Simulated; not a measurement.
Geometry optimisation: input, command and trajectory.

```yaml
crystal:
  lattice:
    - [2.7880776858, 0.0, 0.0]
    - [0.0, 4.5339442928, 0.0]
    - [0.0, 0.0, 3.9532209273]
  atoms:
    - { symbol: B, position: [0.0, 0.804079794, 0.3629618561] }
    - { symbol: B, position: [0.0, 0.195920206, 0.3629618561] }
    - { symbol: B, position: [0.5, 0.304079794, 0.6370381439] }
    - { symbol: B, position: [0.5, 0.695920206, 0.6370381439] }
    - { symbol: Ru, position: [0.0, 0.0, 0.8505829422] }
    - { symbol: Ru, position: [0.5, 0.5, 0.1494170578] }
basis:
  ecutwfc: 420
kpoints:
  mp_grid: { grid: [12, 8, 10] }
hamiltonian:
  xc: pbesol
scf:
  occupations: { method: gaussian, width: 0.1 }
output:
  forces: true
  stress: true
  eigenvalues: true
relax:
  adjacent_minimum: "off"
  f_tol: 0.008
  max_steps: 50
  cell: { stress_tol: 0.08, p_target: 20.0 }
```

```bash
dft run input.yaml --threads 1 --pin off --max-ram 2560MiB --backend cpu --events-out ev --progress --plain --runs-dir out
```

The calculation used an electronic-structure code, DFT PBEsol, scalar-relativistic, plane waves, PAW.

Of 5 frames 4 are shown, positions in Å and forces in eV/Å; the SCF threshold varies from step to step. Steps run on the plane waves of an earlier cell, with a Pulay correction in the pressure. The basis is chosen afresh for the last frame, the zero of the energies, and at times for earlier ones too; energy and pressure can step there, also at an unchanged geometry. Where two frames share a geometry here, they differ by under 2 meV/atom and 0.3 GPa. The relaxation lowers the enthalpy F + PV at the target pressure, so the free energy itself can rise.

```xyz
6
Lattice="2.7881 0.0000 0.0000 0.0000 4.5339 0.0000 0.0000 0.0000 3.9532" Properties=species:S:1:pos:R:3:forces:R:3 pbc="T T T" step=1 free_energy_over_end_meV_per_atom=1.26 pressure_GPa=20.92
B     0.0000    3.6457    1.4349    0.0000    0.0266   -0.0054
B     0.0000    0.8883    1.4349    0.0000   -0.0266   -0.0054
B     1.3940    1.3787    2.5184    0.0000    0.0266    0.0054
B     1.3940    3.1553    2.5184    0.0000   -0.0266    0.0054
Ru    0.0000    0.0000    3.3625    0.0000    0.0000    0.2549
Ru    1.3940    2.2670    0.5907    0.0000    0.0000   -0.2549
6
Lattice="2.7813 0.0000 0.0000 0.0000 4.5361 0.0000 0.0000 0.0000 3.9626" Properties=species:S:1:pos:R:3:forces:R:3 pbc="T T T" step=2 free_energy_over_end_meV_per_atom=0.41 pressure_GPa=20.20
B     0.0000    3.6485    1.4397    0.0000    0.0250   -0.0063
B     0.0000    0.8875    1.4397    0.0000   -0.0250   -0.0063
B     1.3906    1.3805    2.5229    0.0000    0.0250    0.0063
B     1.3906    3.1556    2.5229    0.0000   -0.0250    0.0063
Ru    0.0000    0.0000    3.3758    0.0000    0.0000    0.0370
Ru    1.3906    2.2680    0.5868    0.0000    0.0000   -0.0370
6
Lattice="2.7818 0.0000 0.0000 0.0000 4.5366 0.0000 0.0000 0.0000 3.9629" Properties=species:S:1:pos:R:3:forces:R:3 pbc="T T T" step=3 free_energy_over_end_meV_per_atom=-0.02 pressure_GPa=20.00
B     0.0000    3.6494    1.4399    0.0000    0.0128   -0.0043
B     0.0000    0.8873    1.4399    0.0000   -0.0128   -0.0043
B     1.3909    1.3811    2.5230    0.0000    0.0128    0.0043
B     1.3909    3.1556    2.5230    0.0000   -0.0128    0.0043
Ru    0.0000    0.0000    3.3769    0.0000    0.0000    0.0024
Ru    1.3909    2.2683    0.5860    0.0000    0.0000   -0.0024
6
Lattice="2.7815 0.0000 0.0000 0.0000 4.5363 0.0000 0.0000 0.0000 3.9635" Properties=species:S:1:pos:R:3:forces:R:3 pbc="T T T" step=5 free_energy_over_end_meV_per_atom=0.00 pressure_GPa=20.01
B     0.0000    3.6497    1.4398    0.0000    0.0018    0.0004
B     0.0000    0.8866    1.4398    0.0000   -0.0018    0.0004
B     1.3908    1.3815    2.5237    0.0000    0.0018   -0.0004
B     1.3908    3.1547    2.5237    0.0000   -0.0018   -0.0004
Ru    0.0000    0.0000    3.3771    0.0000    0.0000    0.0069
Ru    1.3908    2.2681    0.5864    0.0000    0.0000   -0.0069
```

Time: 90 s on 1 thread of Arm Neoverse V1, on a shared host, peak memory 0.49 GiB.